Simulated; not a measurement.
**MgH12SO9: gradients before and after relaxing the atoms**

Start: a measured structure from the Crystallography Open Database (COD), atoms as given.

Space group R3:H (No. 146); a = 8.8027, c = 9.0552 Å, γ = 120.00°.

| site | Wyckoff | site symmetry | x | y | z |
| --- | --- | --- | --- | --- | --- |
| Mg | 3a | 3. | 0.0000 | 0.0000 | 0.0000 |
| H2 | 9b | 1 | 0.2627 | 0.3486 | 0.5462 |
| H5 | 9b | 1 | 0.9738 | 0.8182 | 0.7519 |
| H8 | 9b | 1 | 0.5624 | 0.5210 | 0.4964 |
| H11 | 9b | 1 | 0.7702 | 0.6379 | 0.4981 |
| S | 3a | 3. | 0.0000 | 0.0000 | 0.4972 |
| O15 | 9b | 1 | 0.1774 | 0.1270 | 0.5677 |
| O18 | 9b | 1 | 0.3303 | 0.4757 | 0.5248 |
| O21 | 9b | 1 | 0.6683 | 0.5313 | 0.4549 |

One atom of each set is listed; the run and its k-mesh use a cell of 23 atoms with edges of 5.91, 5.91, 5.91 Å.

All values are calculated (DFT, PBE, plane waves and PAW, scalar-relativistic, 420 eV cutoff, Γ-centred 4×4×4 k-points, Fermi–Dirac smearing 0.02 eV), not measured.

The largest force at the start is 1.4 eV/Å. Relaxing the ions at fixed cell moves them by 0.062 Å at most (atom 8, H) and 0.042 Å rms.

```csv
site,moved (Å),first shell before,first shell after,V_zz before (10²¹ V/m²),η before
Mg,0.023,6 O at 2.06–2.10 Å,6 O at 2.06–2.14 Å,-0.046,0.00
H2,0.041,1 O at 0.99 Å,1 O at 1.00 Å,3.19,0.12
H5,0.029,1 O at 1.00 Å,1 O at 1.01 Å,2.95,0.14
H8,0.062,1 O at 0.97 Å,1 O at 0.99 Å,3.99,0.13
H11,0.053,1 O at 1.00 Å,1 O at 0.99 Å,2.95,0.15
S,0.004,3 O at 1.53 Å,3 O at 1.56 Å,-21.3,0.00
O15,0.027,1 S at 1.53 Å; also 3 H at 1.68–1.72 Å,1 S at 1.56 Å; also 3 H at 1.65–1.73 Å,11.59,0.07
O18,0.046,"2 H at 0.99–1.00 Å, 1 Mg at 2.10 Å; also 1 H at 1.89 Å","2 H at 1.00–1.01 Å, 1 Mg at 2.14 Å; also 1 H at 1.79 Å",-11.78,0.79
O21,0.034,"2 H at 0.97–1.00 Å, 1 Mg at 2.06 Å","2 H at 0.99 Å, 1 Mg at 2.06 Å",-14.30,0.70
```

(1) What are V_zz and η after the relaxation?

Answers

(1) 

```json
{"site": "Mg", "V_zz after": "-0.010", "η after": "0.00", "change of V_zz": "+0.04"}
{"site": "H2", "V_zz after": "2.91", "η after": "0.12", "change of V_zz": "-0.28"}
{"site": "H5", "V_zz after": "2.66", "η after": "0.14", "change of V_zz": "-0.29"}
{"site": "H8", "V_zz after": "3.27", "η after": "0.14", "change of V_zz": "-0.72"}
{"site": "H11", "V_zz after": "3.15", "η after": "0.14", "change of V_zz": "+0.20"}
{"site": "S", "V_zz after": "-21.0", "η after": "0.00", "change of V_zz": "+0.34"}
{"site": "O15", "V_zz after": "12.32", "η after": "0.06", "change of V_zz": "+0.73"}
{"site": "O18", "V_zz after": "-11.41", "η after": "0.77", "change of V_zz": "+0.37"}
{"site": "O21", "V_zz after": "-14.12", "η after": "0.68", "change of V_zz": "+0.18"}
```

The largest change of V_zz is on O15, from 11.59 to 12.32. In per cent, |V_zz| changes by -18 to +7 on H, -2 on S, -3 to +6 on O (all sites that start above 0.5). The bond to hydrogen gets longer (H–O from 0.97 to 0.99 Å), and the gradient at hydrogen falls steeply with it.

The lattice is static: at room temperature water may turn and average the couplings of its hydrogen.

Of two timed runs behind this (inputs of 23 atoms), the shorter took 14 s of wall time and the longer 54 s, on one thread of Intel Xeon 6975P-C (Granite Rapids). Launch command: `dft run input.yaml --threads 1 --pin off --max-ram 2560MiB --backend cpu --events-out ev --progress --plain --runs-dir out`. The hosts were shared, and the program was a development build.
